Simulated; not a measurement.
# Y2BiO2 (P1): convergence with wavefunction cutoff

Aim: find how far wavefunction cutoff must go before the results for Y2BiO2 settle, at r2SCAN. This setting moves, with any that are tied to it; all else stays.

Program: an electronic-structure code. These are calculated values, not measurements. Logs are shortened: lines on timing, memory, paths and dates and some standing lists are left out, and cuts for length are marked.

### Step 1. The cell of the first run

The typed cell holds 5 atoms: a = 7.271 Å, b = 7.271 Å, c = 7.271 Å, α = 149.12°, β = 149.12°, γ = 44.23°.

The cell comes from a database or a generator and needn't be the stable form of this composition.

The cell isn't the ideal one: atoms moved at random, drawn with an rms of 0.05 Å.

### Step 2. With wavefunction cutoff 400 eV

File input.yaml:

```yaml
crystal:
  lattice:
    - [-1.9356097, 1.9356097, 6.73630886]
    - [1.9356097, -1.9356097, 6.73630886]
    - [1.9356097, 1.9356097, -6.73630886]
  atoms:
    - { symbol: Bi, position: [0.008018, 0.006427, 0.010421] }
    - { symbol: "Y", position: [0.34722, 0.324382, 0.008214] }
    - { symbol: "Y", position: [0.670767, 0.670882, -0.000666] }
    - { symbol: O, position: [0.243746, 0.738804, 0.491037] }
    - { symbol: O, position: [0.756282, 0.245308, 0.501392] }
hamiltonian:
  xc: r2scan
  pseudopotentials: { kind: nc, accuracy: stringent }
kpoints:
  mp_grid: { grid: [5, 5, 7] }
scf:
  occupations: { method: gaussian, width: 0.1 }
output:
  forces: true
  stress: true
  eigenvalues: true
basis:
  ecutwfc: "400 eV"
```

Potentials or basis: PseudoDojo stringent (PBE files).

Launch:

```bash
dft run input.yaml --threads 2 --pin off --max-ram 5632MiB --backend cpu --events-out ev --progress --plain --runs-dir out
```

Standard output:

```text
Warning: basis.ecutwfc = 400 eV is below the records' recommended 1251.723767 eV, and the density's cutoff is lower with it unless basis.ecutrho_ratio is high enough to keep the records' density cutoff: compare with a run at a higher cutoff
Warning: hamiltonian.xc reads the kinetic-energy density τ on the library's norm-conserving files, and those of Bi, Y, O were made for PBE. This build holds files of Bi, Y, O that were made for r²SCAN, which a deck under this functional can read where it names no table (hamiltonian.pseudopotentials.accuracy or source), types no xc_functional and has no exact exchange, max_exx_coeff or level of output.embedding that keeps them out. To compare such runs, type hamiltonian.pseudopotentials: {kind: paw, frozen_core: stored} on both or, where PAW refuses one, {kind: nc, accuracy: standard}
Warning: RAYON_NUM_THREADS=2 ignored (pool sized by the plan → 2); use --threads N
basis.fft_grid_basis auto: the FFT boxes are laid along the combinations [[1, 0, 1], [0, 1, 1], [0, 0, 1]] of the cell's own vectors, 3.871, 3.871 and 7.271 Å long. The dense box has 27×27×48 points. Along the cell's own vectors, as sized, it would have 48×48×48, 3.16 times as many. basis.fft_grid_basis: typed keeps the cell's own vectors: state it where this run's energies or levels are differenced outside the engine with another run's, or held beside a run that keeps those vectors.
Engine: dft, x86_64-unknown-linux-gnu
Pseudopotentials: kind: nc
Pseudopotential: Bi, nc, valence charge 23, recommended cutoff 1197.300995 eV (normal), Bi.nc.paw (PseudoDojo's, or run here from an input of PseudoDojo's; its table is named by hamiltonian.pseudopotentials.accuracy)
Pseudopotential: Y, nc, valence charge 11, recommended cutoff 979.609905 eV (normal), Y.nc.paw (PseudoDojo's, or run here from an input of PseudoDojo's; its table is named by hamiltonian.pseudopotentials.accuracy)
Pseudopotential: O, nc, valence charge 6, recommended cutoff 1251.723767 eV (normal), O.nc.paw (PseudoDojo's, or run here from an input of PseudoDojo's; its table is named by hamiltonian.pseudopotentials.accuracy)
Functional definition: r2SCAN
  parameter k0 = 0.174
  parameter k1 = 0.065
  parameter a1 = 4.9479
  exchange = r2scan_x(k0 = k0, k1 = k1, a1 = a1)
  correlation = r2scan_c
Crystal: 5 atoms, lattice volume = 100.953 Å³
Basis set: ecut = 400 eV, 1825 PW (Γ), FFT grids on a1+a3, a2+a3, a3, exchange–correlation on 108×108×192 points (64 copies of the dense FFT grid, shifted against one another)
Bands: 35, of which v1, the nominal top of the filled ones, is band 29 counted from 1 (28 counted from 0)
Symmetry: 1 space group operations
Space group: P1 (ITA 1), of the structure as read, at distance tolerance 4.7e-5 Å
k-points: 88 of 175 (time reversal used)
Non-local potential: Bi, projectors of the file, l = 0: 2, l = 1: 2, l = 2: 2, l = 3: 1
Non-local potential: Y, projectors of the file, l = 0: 2, l = 1: 2, l = 2: 2
Non-local potential: O, projectors of the file, l = 0: 2, l = 1: 2, l = 2: 1
Initial density: superposition of atomic densities (chi_scale 0.1, normalization cell, long waves kept (reshape's long-wave potential 0.44 eV rms))
Initial wavefunctions: pseudopotential atomic-orbital guess
Functional: x = r2scan, c = r2scan; τ floored in thin density (d = 2e-4 eV/Å³)
SCF iter   1: F=—  HF=-9496.410967 eV  |F-HF|=—  |Δ(HF+E_count)|=         —  Δρ=1.98e-1  dr2=2.00e1  dr2_τ=7.54e1  ethr=3.10e-3  ⟨swp⟩=6.0  Hψ=13247  notcnv=0
preconditioner: auto → Kerker (q_TF=auto, 2.480 Å⁻¹)  [metal: Δε(μ)=0.007 eV  Ē_g=17.692 eV  σ=0.100 eV  W_gap=0.04  n_scr=32 (ndim 8)  ℏωp=24.8 eV  f_vac=0.000  D(μ)=1.08/eV (n_scr^D=2)]
SCF iter   2: F=—  HF=-9491.919407 eV  |F-HF|=—  |Δ(HF+E_count)|=    4.49e0  Δρ=7.67e-2  dr2=1.94e0  dr2_τ=3.14e0  ethr=3.10e-3  ⟨swp⟩=3.0  Hψ=7499  notcnv=0  defer=124
SCF iter   3: F=—  HF=-9491.839981 eV  |F-HF|=—  |Δ(HF+E_count)|=   7.94e-2  Δρ=2.97e-2  dr2=7.30e-1  dr2_τ=2.53e-1  ethr=3.10e-3  ⟨swp⟩=3.0  Hψ=5945  notcnv=0  defer=126
SCF iter   4: F=—  HF=-9491.927824 eV  |F-HF|=—  |Δ(HF+E_count)|=   8.78e-2  Δρ=6.17e-3  dr2=2.56e-1  dr2_τ=1.45e-2  ethr=1.28e-3  ⟨swp⟩=2.9  Hψ=4070  notcnv=0  defer=38
automatic band count: iteration 4 solves 34 bands in place of 35: the levels show a gap, and the empty bands left out lie too high to hold charge; the band table lists the bands solved (type scf.n_extra_bands for more)
SCF iter   5: F=—  HF=-9491.866144 eV  |F-HF|=—  |Δ(HF+E_count)|=   6.17e-2  Δρ=3.60e-3  dr2=4.51e-2  dr2_τ=1.16e-2  ethr=4.49e-4  ⟨swp⟩=2.9  Hψ=4517  notcnv=0  defer=98
SCF iter   6: F=—  HF=-9491.857081 eV  |F-HF|=—  |Δ(HF+E_count)|=   9.06e-3  Δρ=1.24e-3  dr2=4.74e-3  dr2_τ=5.54e-4  ethr=7.91e-5  ⟨swp⟩=8.0  Hψ=9685  notcnv=0  defer=133
automatic band count: iteration 6 solves 35 bands in place of 34: the levels no longer show a gap clear of their residuals, so the SCF keeps every band
SCF iter   7: F=—  HF=-9491.856626 eV  |F-HF|=—  |Δ(HF+E_count)|=   4.55e-4  Δρ=3.78e-4  dr2=1.69e-4  dr2_τ=8.90e-5  ethr=8.32e-6  ⟨swp⟩=2.2  Hψ=4874  notcnv=0  defer=133
SCF iter   8: F=—  HF=-9491.856665 eV  |F-HF|=—  |Δ(HF+E_count)|=   3.85e-5  Δρ=1.07e-4  dr2=1.50e-5  dr2_τ=8.08e-6  ethr=2.96e-7  ⟨swp⟩=2.0  Hψ=4354  notcnv=0  defer=133
SCF iter   9: F=—  HF=-9491.856675 eV  |F-HF|=—  |Δ(HF+E_count)|=   1.00e-5  Δρ=6.51e-5  dr2=4.20e-6  dr2_τ=3.79e-6  ethr=2.63e-8  ⟨swp⟩=2.0  Hψ=4541  notcnv=0  defer=133
SCF iter  10: F=—  HF=-9491.856675 eV  |F-HF|=—  |Δ(HF+E_count)|=   4.55e-7  Δρ=2.18e-5  dr2=5.79e-7  dr2_τ=2.19e-7  ethr=7.37e-9  ⟨swp⟩=2.0  Hψ=4359  notcnv=0  defer=133
SCF iter  11: F=-9491.856675 eV  HF=-9491.856675 eV  |F-HF|=8.55e-9  |Δ(HF+E_count)|=   2.54e-7  Δρ=4.94e-6  dr2=3.05e-8  dr2_τ=1.10e-8  ethr=1.75e-10  ⟨swp⟩=11.5  Hψ=16941  notcnv=0
SCF 1 converged in 11 iterations: F = -9491.856675 eV  dr2 = 3.05e-8
SCF converged after 11 iterations
Free energy (F): -9491.856675 eV
Harris-Foulkes:  -9491.856675 eV  (|F-HF|=8.55e-9)
Internal energy: -9491.854419 eV  (E = F + TS)
E sigma→0 (E₀):  -9491.855547 eV
Entropy (-TS):   -0.002257 eV (-0.451 meV/atom)
Fermi energy:    11.787755 eV
--- Per-component energies (eV) ---
  E_band       = -1096.803184
  E_kinetic    = 2883.935654
  E_local      = -7956.387270  (includes V_loc(G=0)·N_el)
  E_nonlocal   = 508.795935
  E_hartree    = 2427.697399
  E_xc         = -1727.995553
  E_vxc        = -1477.055587  (∫ρ·V_xc dr)
  E_vtau       = 88.518253  (kinetic-family band-sum trace: ∫τ·v_τ [+ j·A + Jᵃ·Aᵃ] dr)
  E_ewald      = -5627.900584
  E_smearing   = -0.002257  (= −TS)
  E_closure    = 0.000000  (closes the sum)
  Σ components = -9491.856675   (vs F -9491.856675, Δ=0.00e0)
--- Forces (eV/Å), atoms counted from 1 ---
  atom   1  Bi    -0.03531186    -0.01396207    -0.19061974
  atom   2  Y      0.04676497    -0.34141421     0.68523936
  atom   3  Y     -0.15103840     0.05868357    -1.42416772
  atom   4  O      0.10033624     0.37834612     0.65267425
  atom   5  O      0.03885113    -0.08151380     0.27706849
  max |Σ_I F_I| component: 3.98e-4 eV/Å
--- Stress (GPa, compression-positive) ---
        1.717461       0.078680       0.365307
        0.078680       2.833383      -0.790614
        0.365307      -0.790614       0.262132
  P = ⅓ Tr σ = 1.6043 GPa (16.043 kbar)
--- Band table (eV; the first three rows and the last of 88) ---
  k-point 0: bands = ["-147.4538", "-85.8293", "-85.8228", "-85.7285", "-32.7420", "-32.4414", "-13.2769", "-11.9201", "-11.9004", "-11.6445", "-11.5625", "-11.5472", "-10.8094", "-10.6819", "-10.6759", "-10.5806", "-10.4939", "-10.4810", "-9.2607", "0.8409", "5.2804", "5.8571", "5.8692", "6.2380", "8.0459", "8.0527", "10.1976", "12.5469", "12.5545", "14.2360", "14.6929", "14.7649", "15.3356", "15.7476", "16.4608"]
  k-point 1: bands = ["-147.4770", "-85.8720", "-85.8243", "-85.7175", "-32.7371", "-32.4439", "-13.3432", "-12.4667", "-11.9423", "-11.6484", "-11.6235", "-11.6098", "-10.8820", "-10.7349", "-10.6316", "-10.6143", "-10.5365", "-9.8472", "-9.0852", "1.0632", "5.5934", "5.8917", "6.1106", "6.3489", "7.4129", "8.1702", "10.2543", "11.1629", "11.5070", "14.5822", "15.0374", "15.2655", "15.3830", "16.0921", "16.3170"]
  k-point 2: bands = ["-147.4496", "-85.8450", "-85.8079", "-85.7231", "-32.7118", "-32.4296", "-13.5004", "-13.1773", "-11.9681", "-11.7299", "-11.6647", "-11.6225", "-10.7379", "-10.7309", "-10.6413", "-10.6163", "-10.4552", "-9.0041", "-8.7336", "1.6752", "5.6967", "6.3668", "6.5801", "6.6555", "6.9612", "8.3446", "9.7555", "10.0072", "10.2624", "13.9649", "14.8907", "15.1422", "15.5387", "16.0854", "16.7157"]
  k-point 87: bands = ["-147.4610", "-85.8429", "-85.8197", "-85.7339", "-32.7129", "-32.4326", "-13.4975", "-13.2291", "-11.9693", "-11.7382", "-11.6741", "-11.6280", "-10.7401", "-10.7134", "-10.6535", "-10.6310", "-10.5328", "-8.9584", "-8.7319", "1.7502", "5.7112", "6.2535", "6.5758", "6.7368", "7.0992", "8.2915", "9.2845", "10.2341", "10.3572", "13.9614", "14.8558", "14.9425", "15.5771", "15.9705", "16.8132"]
```

Wall time 25 s (2 threads of Intel Xeon Platinum 8259CL at 2.50GHz (Skylake/Cascade Lake), shared host); peak memory 0.54 GiB.

What came out:

* Free energy: -9491.8567 eV
* Pressure: 1.6 GPa
* Largest force: 1.433 eV/Å
* Band gap on the k mesh: none (metal or under the smearing width)

### Step 3. With wavefunction cutoff 500 eV

input.yaml, as its differences from that of step 2:

```diff
@@ -23,2 +23,2 @@
 basis:
-  ecutwfc: "400 eV"
+  ecutwfc: "500 eV"
```

Potentials or basis: PseudoDojo stringent (PBE files).

Launch:

```bash
dft run input.yaml --threads 2 --pin off --max-ram 5632MiB --backend cpu --events-out ev --progress --plain --runs-dir out
```

Run time: 33 s. Hardware: 2 threads of Intel Xeon Platinum 8259CL at 2.50GHz (Skylake/Cascade Lake), shared host; peak memory 0.61 GiB.

What came out:

| Property | Result |
| --- | --- |
| Free energy | -9532.2748 eV |
| Pressure | 0.6 GPa |
| Largest force | 1.013 eV/Å |
| Band gap on the k mesh | none (metal or under the smearing width) |

### Step 4. With wavefunction cutoff 600 eV

input.yaml, as its differences from that of step 3:

```diff
@@ -23,2 +23,2 @@
 basis:
-  ecutwfc: "500 eV"
+  ecutwfc: "600 eV"
```

Launch:

```bash
dft run input.yaml --threads 2 --pin off --max-ram 5632MiB --backend cpu --events-out ev --progress --plain --runs-dir out
```

Run time: 38 s. Hardware: 2 threads of Intel Xeon Platinum 8259CL at 2.50GHz (Skylake/Cascade Lake), shared host; peak memory 0.68 GiB.

Results:

```
Free energy            : -9548.0860 eV
Pressure               : 0.2 GPa
Largest force          : 0.793 eV/Å
Band gap on the k mesh : none (metal or under the smearing width)
```

### Step 5. With wavefunction cutoff 700 eV

input.yaml, as its differences from that of step 4:

```diff
@@ -23,2 +23,2 @@
 basis:
-  ecutwfc: "600 eV"
+  ecutwfc: "700 eV"
```

Launch:

```bash
dft run input.yaml --threads 2 --pin off --max-ram 5632MiB --backend cpu --events-out ev --progress --plain --runs-dir out
```

It took 44 s on 2 threads of Intel Xeon Platinum 8259CL at 2.50GHz (Skylake/Cascade Lake), shared host; peak memory 0.83 GiB.

What came out:

```yaml
Free_energy: -9554.1121 eV
Pressure: 0.4 GPa
Largest_force: 0.780 eV/Å
Band_gap_on_the_k_mesh: none (metal or under the smearing width)
```

### Step 6. With wavefunction cutoff 850 eV

input.yaml, as its differences from that of step 5:

```diff
@@ -23,2 +23,2 @@
 basis:
-  ecutwfc: "700 eV"
+  ecutwfc: "850 eV"
```

Potentials or basis: PseudoDojo stringent (PBE files).

Launch:

```bash
dft run input.yaml --threads 2 --pin off --max-ram 5632MiB --backend cpu --events-out ev --progress --plain --runs-dir out
```

It took 67 s on 2 threads of Intel Xeon Platinum 8259CL at 2.50GHz (Skylake/Cascade Lake), shared host; peak memory 1 GiB.

The run converged. Its results:

```
Free energy            : -9556.7465 eV
Pressure               : 0.4 GPa
Largest force          : 0.799 eV/Å
Band gap on the k mesh : none (metal or under the smearing width)
```

### Step 7. With wavefunction cutoff 1000 eV

input.yaml, as its differences from that of step 6:

```diff
@@ -23,2 +23,2 @@
 basis:
-  ecutwfc: "850 eV"
+  ecutwfc: "1000 eV"
```

Launch:

```bash
dft run input.yaml --threads 2 --pin off --max-ram 5632MiB --backend cpu --events-out ev --progress --plain --runs-dir out
```

It took 83 s on 2 threads of Intel Xeon Platinum 8259CL at 2.50GHz (Skylake/Cascade Lake), shared host; peak memory 1.2 GiB.

The run converged. Its results:

- Free energy: -9557.1908 eV
- Pressure: 0.4 GPa
- Largest force: 0.792 eV/Å
- Band gap on the k mesh: none (metal or under the smearing width)

### Step 8. With wavefunction cutoff 1200 eV

input.yaml, as its differences from that of step 7:

```diff
@@ -23,2 +23,2 @@
 basis:
-  ecutwfc: "1000 eV"
+  ecutwfc: "1200 eV"
```

Launch:

```bash
dft run input.yaml --threads 2 --pin off --max-ram 5632MiB --backend cpu --events-out ev --progress --plain --runs-dir out
```

Run time: 1.7 min. Hardware: 2 threads of Intel Xeon Platinum 8259CL at 2.50GHz (Skylake/Cascade Lake), shared host; peak memory 1.5 GiB.

The run converged. Its results:

```yaml
Free_energy: -9557.2449 eV
Pressure: 0.4 GPa
Largest_force: 0.793 eV/Å
Band_gap_on_the_k_mesh: none (metal or under the smearing width)
```

### Step 9. With wavefunction cutoff 1400 eV

input.yaml, as its differences from that of step 8:

```diff
@@ -23,2 +23,2 @@
 basis:
-  ecutwfc: "1200 eV"
+  ecutwfc: "1400 eV"
```

Potentials or basis: PseudoDojo stringent (PBE files).

Launch:

```bash
dft run input.yaml --threads 2 --pin off --max-ram 5632MiB --backend cpu --events-out ev --progress --plain --runs-dir out
```

Run time: 2.2 min. Hardware: 2 threads of Intel Xeon Platinum 8259CL at 2.50GHz (Skylake/Cascade Lake), shared host; peak memory 1.8 GiB.

Results (log left out):

| Item | Value |
| --- | --- |
| Free energy | -9557.2474 eV |
| Pressure | 0.4 GPa |
| Largest force | 0.793 eV/Å |
| Band gap on the k mesh | none (metal or under the smearing width) |

### Step 10. With wavefunction cutoff 1700 eV

input.yaml, as its differences from that of step 9:

```diff
@@ -23,2 +23,2 @@
 basis:
-  ecutwfc: "1400 eV"
+  ecutwfc: "1700 eV"
```

Launch:

```bash
dft run input.yaml --threads 2 --pin off --max-ram 5632MiB --backend cpu --events-out ev --progress --plain --runs-dir out
```

Wall time 3.3 min (2 threads of Intel Xeon Platinum 8259CL at 2.50GHz (Skylake/Cascade Lake), shared host); peak memory 2.3 GiB.

It converged, with:

```
Free energy            : -9557.2484 eV
Pressure               : 0.4 GPa
Largest force          : 0.793 eV/Å
Band gap on the k mesh : none (metal or under the smearing width)
```

### Step 11. The series at a glance

```
wavefunction cutoff  energy less the tightest run, at zero smearing (meV/atom)  pressure (GPa)  largest force (eV/Å)  SCF cycles  CPU time (s)  peak memory (GiB)
             400 eV                                                   13078.33            1.60                 1.433          11            50               0.54
             500 eV                                                    4994.71            0.61                 1.013          11            66               0.61
             600 eV                                                    1832.47            0.24                 0.793          11            75               0.68
             700 eV                                                     627.25            0.43                 0.780          11            88               0.83
             850 eV                                                     100.38            0.38                 0.799          13           130                  1
            1000 eV                                                      11.52            0.36                 0.792          13           160                1.2
            1200 eV                                                       0.70            0.37                 0.793          12           200                1.5
            1400 eV                                                       0.20            0.37                 0.793          12           260                1.8
            1700 eV                                                       0.00            0.37                 0.793          13           390                2.3
```

Against the tightest run, the energy stays within 1 meV/atom from 1200 eV on; the pressure stays within 0.1 GPa from 700 eV on; the largest force stays within 0.005 eV/Å from 1000 eV on. The tightest run that finished is the yardstick and may itself not be fully converged.

Caveats: the meta-GGA runs on potentials made for a GGA; the potentials were made for another functional, which shifts forces and pressure; spin-orbit coupling is left out, which moves the levels of the heavy elements; an odd number of electrons without spin polarisation forces a metal; a magnetic or distorted state may lie lower.
